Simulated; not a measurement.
Computed with DFT PBE, scalar-relativistic, plane waves, PAW. All cells share a 420 eV cutoff and Γ-centred k meshes spaced at most about 0.3 Å⁻¹ (about 0.25 or finer for metals, 2π included). Spin is collinear in cells that carry moments; the others ran without spin or lost their moments.

Temperature and zero-point effects are left out.

Two forms of ZrCoF6 were relaxed alike.

1. (no moments) Space group Fm-3m (No. 225), cubic, a = 8.005 Å. Zr has 6 F at 2.02 Å; Co has 6 F at 1.98 Å; F has 1 Co at 1.98 Å and 1 Zr at 2.02 Å.

2. (parallel moments up to 2.5 μB) Space group R-3m (No. 166), trigonal, a = 6.469 Å, c = 7.199 Å. Zr has 6 F at 2.27 Å and 6 F at 2.71 Å; around Co lie 6 F at 1.98 Å; F has 1 Co at 1.98 Å, 1 Zr at 2.27 Å, 3 F at 2.28–2.30 Å, 2 F at 2.55 Å and 1 Zr at 2.71 Å.

Task: Which form is favoured at zero pressure, and by what margin per atom?

Result: Cell 1 is lower, by 0.43 eV/atom. Cell 1 has space group Fm-3m (No. 225), 16.0 Å³/atom and no gap on its mesh; cell 2 has space group R-3m (No. 166), 10.9 Å³/atom and no gap. Counting F atoms around Co and Zr (those within 1.25 times the shortest such distance or 1.15 times the sum of covalent radii, 1.27 where that leaves under three; a plus sign parts nearer from farther groups), cell 1 has Zr 6, Co 6 and cell 2 has Zr 6+6, Co 6. Their magnetic states differ too. The lower one is the more open, so pressure narrows the difference. Both come from invented guesses. The lowest form computed is the arrangement of cell 1 with parallel moments up to 2.6 μB (R-3), 168 meV/atom below it.

In such compounds of Co a zero gap at this level may well be an artefact, since no Hubbard U is applied. In Fm-3m an odd number of electrons in the primitive cell allows no gap without spin; a larger cell or a magnetic state could open one. Another magnetic order may lie lower. Cells relaxed within their symmetry can be saddle points. Some candidate types were left out of the draw beforehand, so a known form may be missing.
